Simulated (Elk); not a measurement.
**Bands of ZnCu**

```
Zn Cu
1.0
     2.92055    0.00000    0.00000
     0.00000    2.92055    0.00000
     0.00000    0.00000    2.92055
Zn Cu
1 1
Direct
  0.50000 0.50000 0.50000
  0.00000 0.00000 0.00000
```

Atoms are numbered in the order listed.

Structure from Materials Project entry mp-987 (possibly hypothetical), not relaxed further.

Level of theory: DFT, PBE, all-electron APW+lo, Dirac cores, scalar-relativistic bands with second-variational spin-orbit coupling in Elk 11.2.3 with local patches.

Sampling and basis: a Γ-centred 10×10×10 k mesh, Fermi–Dirac smearing of 0.0816 eV, R·Kmax = 8 on the mean sphere radius, lmax = 10, no spin polarisation; no run of a second program bears this one out, and levels, gaps and moments can depend on Elk's basis and start; second-variational spin–orbit splittings of p shells run somewhat low.

Points in fractions of the reciprocal vectors of this cell: Γ (0, 0, 0), X (0, 0.5, 0), M (0.5, 0.5, 0), R (0.5, 0.5, 0.5). The path joins them by straight lines in the order Γ–X–M–Γ–R–X–R–M; legs that retrace an earlier one aren't tabulated. Energies are in eV from the Fermi level.

**Question.** Metal or insulator at this level of theory?

**Answer.** No gap opens: metallic or semimetallic.

**Question.** Tabulate bands 31 to 37, counted from the lowest band of the run, along the path.

**Answer.** 
```csv
k (1/Å),point,band 31,band 32,band 33,band 34,band 35,band 36,band 37
0.00,Γ,-2.90,-2.90,-2.74,-2.74,6.00,6.00,6.27
0.36,,-3.00,-3.00,-2.83,-2.83,2.93,2.93,6.86
0.72,,-3.26,-3.26,-2.89,-2.89,-0.85,-0.85,8.94
1.08,X,-3.38,-3.38,-2.91,-2.91,-2.10,-2.10,11.72
1.34,,-3.29,-3.29,-2.93,-2.93,-2.09,-2.09,8.82
1.61,,-3.03,-3.03,-2.92,-2.92,-2.05,-2.05,5.51
1.88,,-2.96,-2.96,-2.50,-2.50,-2.04,-2.04,2.93
2.15,M,-2.59,-2.59,-2.12,-2.12,-2.11,-2.11,1.78
2.53,,-3.06,-3.06,-2.95,-2.95,-0.81,-0.81,2.10
2.91,,-3.16,-3.16,-2.92,-2.92,1.42,1.42,2.89
3.29,,-3.00,-3.00,-2.84,-2.84,4.17,4.17,4.59
3.67,Γ,-2.90,-2.90,-2.74,-2.74,6.00,6.00,6.27
4.05,,-2.97,-2.97,-2.86,-2.86,4.91,4.91,5.06
4.42,,-3.13,-3.13,-3.09,-3.09,3.41,3.41,3.49
4.79,,-3.04,-3.04,-2.58,-2.58,2.66,2.66,2.70
5.16,,-2.73,-2.73,-0.01,-0.01,2.95,2.95,2.99
5.54,R,-2.59,-2.59,3.92,3.92,4.17,4.17,4.29
5.84,,-2.65,-2.65,1.36,1.36,1.41,1.41,4.42
6.14,,-2.84,-2.84,-0.84,-0.84,-0.81,-0.81,5.55
6.45,,-2.99,-2.99,-2.28,-2.28,-1.84,-1.84,7.30
6.75,,-3.15,-3.15,-2.93,-2.93,-2.07,-2.07,9.56
7.06,X,-3.38,-3.38,-2.91,-2.91,-2.10,-2.10,11.72
8.58,R,-2.59,-2.59,3.92,3.92,4.17,4.17,4.29
8.94,,-2.60,-2.60,1.46,1.46,1.47,1.47,2.58
9.30,,-2.61,-2.61,-0.81,-0.81,-0.79,-0.79,1.94
9.65,M,-2.59,-2.59,-2.12,-2.12,-2.11,-2.11,1.78
```

The Elk run behind this (2 atoms in its input) took 4 min (wall time) on one thread (processor not recorded).
